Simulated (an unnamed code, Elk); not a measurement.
Files that Elk wrote for W, in atomic units. All numbers below come from DFT, PBE, all-electron APW+lo, Dirac cores, scalar-relativistic bands in Elk 11.2.3 with local patches.

```xyz
1
Lattice="0.0000 2.0300 2.0300 2.0300 0.0000 2.0300 2.0300 2.0300 0.0000" Properties=species:S:1:pos:R:3 pbc="T T T"
W     0.0000    0.0000    0.0000
```

The cell comes from COD entry 1534935, which wasn't checked; take it as a given geometry.

Settings: a Γ-centred 14×14×14 k mesh, Fermi–Dirac smearing of 0.0816 eV, R·Kmax = 8 on the mean sphere radius, lmax = 10, no spin polarisation; the unnamed code's LAPW agrees with Elk's plain run of this crystal in finding no gap (where the two part, Elk's levels and gaps are left out).

EVALCORE.OUT

```
Species :    1 (W), atom :    1
 n =  1, l =  0, k =  1 :   -2549.757199    
 n =  2, l =  0, k =  1 :   -439.2208214    
 n =  2, l =  1, k =  1 :   -419.9404479    
 n =  2, l =  1, k =  2 :   -370.2210937    
 n =  3, l =  0, k =  1 :   -100.6264480    
 n =  3, l =  1, k =  1 :   -92.05057841    
 n =  3, l =  1, k =  2 :   -81.29853209    
 n =  3, l =  2, k =  2 :   -66.88096677    
 n =  3, l =  2, k =  3 :   -64.54302042    
 n =  4, l =  0, k =  1 :   -20.21555589    
 n =  4, l =  1, k =  1 :   -16.66013146    
 n =  4, l =  1, k =  2 :   -14.16848218    
 n =  4, l =  2, k =  2 :   -8.334791144    
 n =  4, l =  2, k =  3 :   -7.875712026
```

LINENGY.OUT

```
Species : 1 (W), atom : 1
 APW functions :
  l = 0, energy derivative = 0 :   0.1500000000    
  l = 1, energy derivative = 0 :   0.1500000000    
  l = 2, energy derivative = 0 :   0.1500000000    
  l = 3, energy derivative = 0 :   0.1500000000    
  l = 4, energy derivative = 0 :   0.1500000000    
  l = 5, energy derivative = 0 :   0.1500000000    
  l = 6, energy derivative = 0 :   0.1500000000    
  l = 7, energy derivative = 0 :   0.1500000000    
  l = 8, energy derivative = 0 :   0.1500000000    
  l = 9, energy derivative = 0 :   0.1500000000    
  l = 10, energy derivative = 0 :   0.1500000000    
 local-orbital functions :
  l.o. = 1, l = 0, energy derivative = 0 :   0.1500000000    
  l.o. = 1, l = 0, energy derivative = 1 :   0.1500000000    
  l.o. = 2, l = 1, energy derivative = 0 :   0.1500000000    
  l.o. = 2, l = 1, energy derivative = 1 :   0.1500000000    
  l.o. = 3, l = 2, energy derivative = 0 :   0.1500000000    
  l.o. = 3, l = 2, energy derivative = 1 :   0.1500000000    
  l.o. = 4, l = 3, energy derivative = 0 :   0.1500000000    
  l.o. = 4, l = 3, energy derivative = 1 :   0.1500000000    
  l.o. = 5, l = 3, energy derivative = 0 :   0.1500000000    
  l.o. = 5, l = 3, energy derivative = 0 :  -0.5314376565    
  l.o. = 6, l = 0, energy derivative = 0 :   0.1500000000    
  l.o. = 6, l = 0, energy derivative = 0 :   -2.211846899    
  l.o. = 7, l = 1, energy derivative = 0 :   0.1500000000    
  l.o. = 7, l = 1, energy derivative = 0 :  -0.8924595315    
  l.o. = 8, l = 2, energy derivative = 0 :   0.1500000000    
  l.o. = 8, l = 2, energy derivative = 0 :   0.6534856010    
  l.o. = 9, l = 3, energy derivative = 0 :   0.1500000000    
  l.o. = 9, l = 3, energy derivative = 1 :   0.1500000000    
  l.o. = 9, l = 3, energy derivative = 2 :   0.1500000000
```

Problem. The reference level, the Fermi level, lies at 0.49118 Ha. How far below it, in eV, is the 4p3/2 level of the first atom?

Solution. 398.91 eV.

Wall times: unnamed code, 25 s on one thread of Arm Neoverse V2. The times give a sense of scale. Some hosts were shared, so the times are rough. The unnamed code was a development build.
